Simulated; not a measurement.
A relaxation computed with an electronic-structure code, from input to last step.

```yaml
crystal:
  lattice:
    - [0.0, -5.098096509, 5.12796744]
    - [0.0, -5.098096509, -5.12796744]
    - [5.3237934941, 5.098096509, 0.0]
  atoms:
    - { symbol: Zr, position: [0.5183366536, 0.7587339781, 0.0075748054] }
    - { symbol: Zr, position: [0.0060049009, 0.266644639, 0.0177245635] }
    - { symbol: Zr, position: [-0.0069391596, 0.2482961465, 0.5224300454] }
    - { symbol: Zr, position: [0.5070516928, 0.7431526823, 0.5349964993] }
    - { symbol: Zr, position: [0.9870219144, 0.7263061976, 0.974319738] }
    - { symbol: Zr, position: [0.4613911487, 0.2124898531, 0.9507575334] }
    - { symbol: Zr, position: [0.4770205534, 0.2606330706, 0.4604794323] }
    - { symbol: Zr, position: [0.9765886283, 0.7312948718, 0.4537952641] }
    - { symbol: O, position: [0.6131132118, 0.1187277714, 0.2216169544] }
    - { symbol: O, position: [0.1218551331, 0.6149472196, 0.2227268418] }
    - { symbol: O, position: [0.4445308391, 0.9289951248, 0.37023719] }
    - { symbol: O, position: [0.0204965338, 0.4028815121, 0.3645515266] }
    - { symbol: O, position: [0.209102423, 0.5871726396, 0.8780010596] }
    - { symbol: O, position: [0.6960827036, 0.0757729492, 0.8622278783] }
    - { symbol: O, position: [0.8289841219, 0.333494823, 0.7178089234] }
    - { symbol: O, position: [0.3324116887, 0.8377974301, 0.7225450584] }
    - { symbol: O, position: [0.1452931973, 0.0471573641, 0.1201513227] }
    - { symbol: O, position: [0.6632001293, 0.5181610075, 0.1063347658] }
    - { symbol: O, position: [0.6116640469, 0.6107602297, 0.7608098643] }
    - { symbol: O, position: [0.1025554501, 0.1054266252, 0.7553091116] }
    - { symbol: O, position: [0.8432399201, 0.6893613874, 0.6281158063] }
    - { symbol: O, position: [0.327519408, 0.2347065302, 0.6291632126] }
    - { symbol: O, position: [0.3956526204, 0.4008004274, 0.2535143415] }
    - { symbol: O, position: [0.9021937495, 0.8985810747, 0.2538008219] }
    - { symbol: "N", position: [0.616710519, 0.8648072692, 0.3838251074] }
  host:
    lattice:
      - [5.3237934941, 0.0, 0.0]
      - [0.0, 5.098096509, 0.0]
      - [0.0, 0.0, 5.12796744]
    atoms:
      - { symbol: Zr, position: [0.0306040038, 0.7342355017, 0.7499000173] }
      - { symbol: Zr, position: [0.5306040038, 0.2657644983, 0.7499000173] }
      - { symbol: Zr, position: [0.9693959962, 0.2657644983, 0.2499000173] }
      - { symbol: Zr, position: [0.4693959962, 0.7342355017, 0.2499000173] }
      - { symbol: O, position: [0.2260007903, 0.4653950631, 0.501494454] }
      - { symbol: O, position: [0.3644645829, 0.9349556152, 0.6046065187] }
      - { symbol: O, position: [0.8644645829, 0.0650443848, 0.6046065187] }
      - { symbol: O, position: [0.7260007903, 0.5346049369, 0.501494454] }
      - { symbol: O, position: [0.1355354171, 0.9349556152, 0.1046065187] }
      - { symbol: O, position: [0.7739992097, 0.5346049369, 0.001494454] }
      - { symbol: O, position: [0.6355354171, 0.0650443848, 0.1046065187] }
      - { symbol: O, position: [0.2739992097, 0.4653950631, 0.001494454] }
total_charge: -1
basis:
  ecutwfc: 420
  xc_grid: 2
kpoints:
  mp_grid: { grid: [2, 2, 2], shift: [0.5, 0.5, 0.5] }
hamiltonian:
  xc: pbe
scf:
  occupations: { method: gaussian, width: 0.01 }
output:
  forces: true
  stress: false
  eigenvalues: true
  charged_corrections:
    defect_position: [0.35416667, 0.60416667, 0.16666667]
    epsilon: [[24.1194, 0.0, 0.0], [0.0, 32.312, 0.0], [0.0, 0.0, 30.5093]]
  write_density: true
  write_potential: true
  elf: true
  volumetric_format: npy
relax:
  adjacent_minimum: "off"
  f_tol: 0.025
  max_steps: 45
```

```bash
dft run input.yaml --threads 4 --pin off --max-ram 10240MiB --backend cpu --events-out ev --progress --plain --runs-dir out
```

Theory: DFT PBE, scalar-relativistic, plane waves, PAW.

The cell holds a point defect: N interstitial, charge −1.

Of 8 frames 8 are shown, positions in Å and forces in eV/Å; the SCF threshold varies from step to step. The mark taken_back stands on steps that the optimiser undid.

```xyz
25
Lattice="0.0000 -5.0981 5.1280 0.0000 -5.0981 -5.1280 5.3238 5.0981 0.0000" Properties=species:S:1:pos:R:3:forces:R:3 pbc="T T T" step=1 free_energy_over_end_meV_per_atom=28.21
Zr    0.0403   -6.4720   -1.2328    1.7948    1.1523    0.0384
Zr    0.0944   -1.2996   -1.3366   -0.4049    0.1316    0.0139
Zr    2.7813    1.4329   -1.3088    0.0691    0.5104   -0.0269
Zr    2.8482   -3.6462   -1.2107   -0.9209   -1.9254    0.2949
Zr    5.1871   -3.7675    1.3369    0.1522   -0.1339    0.2732
Zr    5.0616    1.4115    1.2764    0.2121   -0.2546    0.0055
Zr    2.4515   -1.4131    1.1096    0.0595    0.5981    0.7199
Zr    2.4159   -6.3935    1.2579   -0.1195    0.2272   -0.8411
O     1.1798   -2.6012    2.5352   -0.0571   -0.4888   -0.2603
O     1.1858   -2.6208   -2.5286   -0.1080    0.0899   -0.3763
O     1.9711   -5.1149   -2.4843   -0.0130    0.7310   -5.3471
O     1.9408   -0.2999   -1.9609    0.0032    0.0735    0.0517
O     4.6743    0.4166   -1.9387   -0.3206    0.3179    0.0955
O     4.5903    0.4607    3.1809    0.4613    0.0753   -0.1797
O     3.8215   -2.2670    2.5409    0.2216   -0.2247   -0.0673
O     3.8467   -2.2822   -2.5916   -0.0444    0.1229   -0.4190
O     0.6397   -0.3686    0.5032   -0.1090   -0.0249   -0.2928
O     0.5661   -5.4806    0.7438   -0.2530    0.1159    0.7682
O     4.0504   -2.3534    0.0046    0.0794   -0.0090    0.1676
O     4.0211    2.7903   -0.0147    0.2570   -0.2869    0.1653
O     3.3440   -4.6112    0.7891    0.0822    0.0072    0.2810
O     3.3495    0.3413    0.4759    0.0113    0.1706   -0.3146
O     1.3497   -2.7680   -0.0264   -0.4652    0.0688    0.1858
O     1.3512   -7.8866    0.0185   -0.0816   -0.3603    0.3454
N     2.0434   -5.5961   -1.2722   -0.5069   -0.6837    4.7179
25
Lattice="0.0000 -5.0981 5.1280 0.0000 -5.0981 -5.1280 5.3238 5.0981 0.0000" Properties=species:S:1:pos:R:3:forces:R:3 pbc="T T T" step=2 free_energy_over_end_meV_per_atom=7.80
Zr    0.0957   -6.4218   -1.2142   -0.6303   -0.1693   -0.1267
Zr    0.0858   -1.2937   -1.3597    0.3497    0.0703   -0.0701
Zr    2.7737    1.4769   -1.3230   -0.0840   -0.4423   -0.0461
Zr    2.8115   -3.6969   -1.2012    0.3177    0.4798    0.0297
Zr    5.2022   -3.7966    1.3550    0.1726    0.1892   -0.1551
Zr    5.0541    1.3953    1.2899   -0.0263    0.3363    0.0937
Zr    2.4735   -1.4190    1.0968    0.1351    0.0675   -0.3723
Zr    2.4175   -6.3865    1.2175    0.0727   -0.1742    0.4852
O     1.1718   -2.6168    2.5151    0.3320    0.0871    0.2725
O     1.1887   -2.6018   -2.5660    0.0809   -0.2692    0.2021
O     1.9965   -5.1596   -2.5456   -0.1295    0.5735   -1.6840
O     1.9376   -0.2663   -1.9864    0.0858    0.0050    0.1743
O     4.6634    0.4614   -1.8961    0.1933   -0.0839   -0.1615
O     4.6199    0.4877    3.1951   -0.2912   -0.1252    0.0841
O     3.8549   -2.2853    2.5088   -0.2926    0.2422    0.2608
O     3.8417   -2.2712   -2.5900   -0.1858    0.0096   -0.4408
O     0.6491   -0.3776    0.4688   -0.2038    0.0883    0.0113
O     0.5061   -5.5301    0.8711    0.3403   -0.1060   -0.3646
O     4.0780   -2.3724   -0.0160   -0.2270   -0.0725    0.1411
O     4.0539    2.7694   -0.0099   -0.3168    0.2142   -0.2636
O     3.3453   -4.5970    0.8271   -0.1981   -0.1337   -0.2373
O     3.3523    0.3454    0.4255   -0.0895   -0.1559    0.2113
O     1.3140   -2.7657   -0.0185    0.2242   -0.2034   -0.1316
O     1.3440   -7.9212    0.0476    0.2644    0.1323   -0.2683
N     1.9743   -5.5456   -1.2250    0.1067   -0.5604    2.3549
25
Lattice="0.0000 -5.0981 5.1280 0.0000 -5.0981 -5.1280 5.3238 5.0981 0.0000" Properties=species:S:1:pos:R:3:forces:R:3 pbc="T T T" step=3 free_energy_over_end_meV_per_atom=1.26
Zr    0.0769   -6.4270   -1.2198    0.0074    0.1085   -0.0647
Zr    0.0957   -1.2968   -1.3653    0.0866    0.0288   -0.0092
Zr    2.7820    1.4556   -1.3225   -0.0202   -0.0744   -0.0671
Zr    2.8186   -3.6936   -1.2019    0.0637    0.0164   -0.0455
Zr    5.2012   -3.7814    1.3405    0.0951    0.0413   -0.0452
Zr    5.0639    1.4088    1.2860   -0.0280    0.1916    0.0226
Zr    2.4650   -1.4081    1.0984    0.0944    0.0906   -0.0144
Zr    2.4188   -6.3938    1.2257    0.1004   -0.0985   -0.0163
O     1.1908   -2.6171    2.5311    0.0238   -0.0162    0.0669
O     1.1956   -2.6206   -2.5588   -0.0379   -0.1038    0.0328
O     1.9798   -5.1591   -2.5315   -0.0478    0.1122   -0.6461
O     1.9554   -0.2892   -1.9699   -0.0365   -0.0266    0.1013
O     4.6726    0.4583   -1.9186   -0.0144   -0.0846   -0.0290
O     4.6098    0.4753    3.1833   -0.1094   -0.0220    0.0616
O     3.8366   -2.2716    2.5238   -0.0405    0.1105    0.0455
O     3.8365   -2.2778   -2.6134    0.0458   -0.0191   -0.1580
O     0.6353   -0.3698    0.4630   -0.0609    0.0234    0.0371
O     0.5284   -5.5143    0.8458    0.0029   -0.1100    0.0460
O     4.0604   -2.3663   -0.0096    0.0192   -0.0045    0.0277
O     4.0438    2.7765   -0.0256   -0.0501    0.0422   -0.0955
O     3.3443   -4.6065    0.8143   -0.0024    0.0519   -0.0319
O     3.3548    0.3482    0.4430   -0.0149   -0.0904    0.0775
O     1.3263   -2.7684   -0.0229   -0.0005   -0.0302    0.0464
O     1.3568   -7.9155    0.0306   -0.0370   -0.0233    0.0220
N     1.9561   -5.5346   -1.1589   -0.0390   -0.1145    0.6371
25
Lattice="0.0000 -5.0981 5.1280 0.0000 -5.0981 -5.1280 5.3238 5.0981 0.0000" Properties=species:S:1:pos:R:3:forces:R:3 pbc="T T T" step=4 free_energy_over_end_meV_per_atom=1.33 taken_back
Zr    0.0549   -6.4396   -1.2401    0.1008    0.1640    0.1975
Zr    0.1164   -1.2884   -1.3728    0.0788   -0.0756   -0.0109
Zr    2.7859    1.4485   -1.3280    0.0889   -0.0716   -0.0547
Zr    2.8279   -3.6831   -1.2297   -0.0673    0.1658    0.2969
Zr    5.2076   -3.7761    1.3293    0.0125   -0.0884    0.0597
Zr    5.0876    1.4147    1.2715   -0.0158   -0.0019   -0.0171
Zr    2.4781   -1.3890    1.1206    0.0536   -0.1906   -0.3240
Zr    2.4370   -6.4043    1.2174   -0.1485    0.1318   -0.0806
O     1.2045   -2.6290    2.5519   -0.0778    0.0187    0.0027
O     1.2059   -2.6468   -2.5405    0.0071   -0.0065   -0.0603
O     1.9301   -5.1478   -2.5395    0.0212    0.1118   -0.2874
O     1.9669   -0.3086   -1.9453    0.0217   -0.0282    0.0266
O     4.6381    0.4390   -1.9456    0.0281   -0.0542   -0.0022
O     4.5923    0.4641    3.1850   -0.0596    0.1276   -0.0158
O     3.8383   -2.2561    2.5309   -0.0495    0.0025   -0.0483
O     3.8508   -2.2927   -2.6456    0.1114    0.0458   -0.0227
O     0.6339   -0.3697    0.4636   -0.0375    0.0691    0.0104
O     0.5311   -5.5417    0.9119    0.0022    0.0030   -0.1801
O     4.0647   -2.3704   -0.0110    0.0099    0.0711   -0.0494
O     4.0491    2.7803   -0.0516   -0.0306   -0.0375    0.0295
O     3.3485   -4.6151    0.7963    0.0164    0.0347   -0.0146
O     3.3743    0.3484    0.4488    0.0048   -0.0115    0.0746
O     1.3477   -2.7567   -0.0045   -0.0467   -0.0079    0.0838
O     1.3699   -7.9146    0.0322   -0.0434   -0.0081   -0.0013
N     1.8641   -5.4540   -1.1386    0.0192   -0.3645    0.3880
25
Lattice="0.0000 -5.0981 5.1280 0.0000 -5.0981 -5.1280 5.3238 5.0981 0.0000" Properties=species:S:1:pos:R:3:forces:R:3 pbc="T T T" step=5 free_energy_over_end_meV_per_atom=0.21
Zr    0.0719   -6.4248   -1.2253    0.0584    0.0305   -0.0105
Zr    0.1071   -1.2933   -1.3709   -0.0338    0.0441   -0.0280
Zr    2.7848    1.4441   -1.3291    0.0048    0.0603   -0.0353
Zr    2.8212   -3.6836   -1.2107    0.0291   -0.0213   -0.0655
Zr    5.2057   -3.7783    1.3338    0.0533   -0.0063   -0.0418
Zr    5.0728    1.4174    1.2794   -0.0404    0.0912    0.0669
Zr    2.4730   -1.3998    1.1022    0.0444    0.0067    0.0465
Zr    2.4274   -6.3991    1.2178    0.0080   -0.0254   -0.0690
O     1.1968   -2.6214    2.5458    0.0058   -0.0560    0.0006
O     1.2009   -2.6395   -2.5505    0.0056    0.0013    0.0198
O     1.9576   -5.1557   -2.5385   -0.0103    0.0390   -0.0299
O     1.9629   -0.3095   -1.9514   -0.0181   -0.0132    0.0274
O     4.6562    0.4446   -1.9365   -0.0417    0.0158    0.0278
O     4.5931    0.4733    3.1868    0.0230   -0.0156    0.0082
O     3.8328   -2.2594    2.5261    0.0128   -0.0098   -0.0011
O     3.8516   -2.2796   -2.6369   -0.0219   -0.0073   -0.0342
O     0.6301   -0.3686    0.4632   -0.0198   -0.0030   -0.0053
O     0.5268   -5.5284    0.8765    0.0384   -0.0378    0.0022
O     4.0669   -2.3631   -0.0118   -0.0598   -0.0146   -0.0160
O     4.0414    2.7778   -0.0463   -0.0014   -0.0285    0.0098
O     3.3462   -4.6055    0.8047   -0.0315    0.0258    0.0370
O     3.3653    0.3453    0.4499   -0.0032    0.0199   -0.0116
O     1.3325   -2.7639   -0.0086   -0.0299   -0.0274   -0.0078
O     1.3617   -7.9194    0.0297    0.0117   -0.0099    0.0327
N     1.9188   -5.4985   -1.1331    0.0165   -0.0584    0.0773
25
Lattice="0.0000 -5.0981 5.1280 0.0000 -5.0981 -5.1280 5.3238 5.0981 0.0000" Properties=species:S:1:pos:R:3:forces:R:3 pbc="T T T" step=6 free_energy_over_end_meV_per_atom=0.05
Zr    0.0783   -6.4198   -1.2294    0.0265    0.0170    0.0324
Zr    0.1062   -1.2901   -1.3751    0.0486    0.0014   -0.0137
Zr    2.7873    1.4472   -1.3353   -0.0126   -0.0123   -0.0074
Zr    2.8147   -3.6837   -1.2180    0.0177    0.0671    0.0300
Zr    5.2042   -3.7719    1.3282    0.0129    0.0048   -0.0424
Zr    5.0705    1.4234    1.2827   -0.0177    0.0068   -0.0379
Zr    2.4735   -1.3986    1.0989    0.0221   -0.0085   -0.0425
Zr    2.4307   -6.3971    1.2065   -0.0428   -0.0026    0.0371
O     1.2024   -2.6287    2.5471   -0.0060    0.0018   -0.0025
O     1.2055   -2.6461   -2.5497    0.0091    0.0158   -0.0216
O     1.9649   -5.1688   -2.5266   -0.0328   -0.0440    0.0042
O     1.9624   -0.3141   -1.9412    0.0004   -0.0143    0.0072
O     4.6572    0.4479   -1.9323    0.0047   -0.0085    0.0218
O     4.5947    0.4777    3.1922   -0.0154    0.0134    0.0102
O     3.8405   -2.2569    2.5176   -0.0066    0.0076    0.0007
O     3.8528   -2.2787   -2.6490   -0.0050    0.0003    0.0164
O     0.6202   -0.3736    0.4718    0.0020    0.0083    0.0184
O     0.5240   -5.5309    0.8812    0.0196   -0.0278    0.0045
O     4.0590   -2.3578   -0.0259    0.0022   -0.0019   -0.0134
O     4.0391    2.7766   -0.0539   -0.0024    0.0010    0.0196
O     3.3364   -4.5905    0.8187   -0.0140   -0.0168    0.0039
O     3.3594    0.3527    0.4554   -0.0016   -0.0122    0.0060
O     1.3260   -2.7686   -0.0098    0.0081    0.0088    0.0005
O     1.3588   -7.9245    0.0301    0.0004    0.0122   -0.0085
N     1.9370   -5.5139   -1.1177   -0.0175   -0.0171   -0.0228
25
Lattice="0.0000 -5.0981 5.1280 0.0000 -5.0981 -5.1280 5.3238 5.0981 0.0000" Properties=species:S:1:pos:R:3:forces:R:3 pbc="T T T" step=7 free_energy_over_end_meV_per_atom=0.01
Zr    0.0833   -6.4182   -1.2295    0.0109    0.0069   -0.0033
Zr    0.1090   -1.2891   -1.3781    0.0128   -0.0001   -0.0148
Zr    2.7875    1.4470   -1.3396    0.0086    0.0005    0.0055
Zr    2.8143   -3.6797   -1.2204   -0.0144   -0.0283   -0.0116
Zr    5.2028   -3.7705    1.3235    0.0023   -0.0050   -0.0013
Zr    5.0681    1.4262    1.2795   -0.0061   -0.0033    0.0032
Zr    2.4749   -1.3979    1.0946    0.0029    0.0007    0.0155
Zr    2.4289   -6.3972    1.2054   -0.0040   -0.0098    0.0117
O     1.2038   -2.6337    2.5446    0.0068    0.0029   -0.0052
O     1.2099   -2.6491   -2.5557   -0.0069    0.0063    0.0061
O     1.9613   -5.1840   -2.5191   -0.0165    0.0196    0.0058
O     1.9642   -0.3195   -1.9355   -0.0007   -0.0028    0.0069
O     4.6598    0.4510   -1.9269   -0.0091    0.0077    0.0013
O     4.5920    0.4795    3.1949    0.0029    0.0007    0.0000
O     3.8425   -2.2549    2.5155   -0.0017    0.0045   -0.0025
O     3.8546   -2.2764   -2.6496   -0.0041   -0.0066   -0.0065
O     0.6191   -0.3729    0.4740   -0.0033    0.0000   -0.0008
O     0.5221   -5.5330    0.8873    0.0043   -0.0077    0.0015
O     4.0585   -2.3579   -0.0303    0.0025    0.0093   -0.0010
O     4.0381    2.7783   -0.0547   -0.0050   -0.0032   -0.0034
O     3.3324   -4.5873    0.8259   -0.0038    0.0020   -0.0007
O     3.3568    0.3557    0.4598   -0.0008   -0.0019   -0.0088
O     1.3256   -2.7652   -0.0144   -0.0086   -0.0090    0.0028
O     1.3562   -7.9249    0.0248    0.0031    0.0020    0.0121
N     1.9397   -5.5153   -1.1093    0.0279    0.0146   -0.0124
25
Lattice="0.0000 -5.0981 5.1280 0.0000 -5.0981 -5.1280 5.3238 5.0981 0.0000" Properties=species:S:1:pos:R:3:forces:R:3 pbc="T T T" step=8 free_energy_over_end_meV_per_atom=0.00
Zr    0.0847   -6.4166   -1.2281    0.0117    0.0064    0.0004
Zr    0.1094   -1.2888   -1.3783   -0.0013   -0.0020   -0.0037
Zr    2.7879    1.4477   -1.3381   -0.0025    0.0036    0.0012
Zr    2.8152   -3.6805   -1.2204   -0.0153   -0.0097    0.0032
Zr    5.2038   -3.7721    1.3246   -0.0002    0.0028    0.0007
Zr    5.0682    1.4256    1.2798   -0.0002   -0.0031   -0.0027
Zr    2.4753   -1.3986    1.0964   -0.0036   -0.0056   -0.0081
Zr    2.4296   -6.3976    1.2075   -0.0076   -0.0067    0.0148
O     1.2038   -2.6327    2.5457   -0.0035   -0.0010   -0.0015
O     1.2081   -2.6468   -2.5540   -0.0004   -0.0032   -0.0038
O     1.9519   -5.1781   -2.5226    0.0017   -0.0083   -0.0162
O     1.9638   -0.3183   -1.9357    0.0020   -0.0027    0.0003
O     4.6576    0.4513   -1.9260    0.0032    0.0044   -0.0028
O     4.5912    0.4783    3.1922    0.0011    0.0024   -0.0013
O     3.8418   -2.2540    2.5152   -0.0012   -0.0023    0.0075
O     3.8533   -2.2782   -2.6491    0.0052    0.0046   -0.0011
O     0.6187   -0.3731    0.4713    0.0063    0.0039    0.0149
O     0.5240   -5.5328    0.8856   -0.0014   -0.0018    0.0015
O     4.0599   -2.3578   -0.0297    0.0018   -0.0033   -0.0049
O     4.0384    2.7776   -0.0540   -0.0004    0.0004   -0.0045
O     3.3331   -4.5884    0.8243    0.0014   -0.0029    0.0012
O     3.3580    0.3537    0.4586   -0.0036   -0.0003    0.0024
O     1.3263   -2.7674   -0.0125    0.0003    0.0087   -0.0006
O     1.3579   -7.9246    0.0278    0.0012    0.0041    0.0001
N     1.9438   -5.5165   -1.1141    0.0056    0.0116    0.0028
```

The run took 50 s on 4 threads of Arm Neoverse V2, with other jobs on the host, peak memory 0.93 GiB.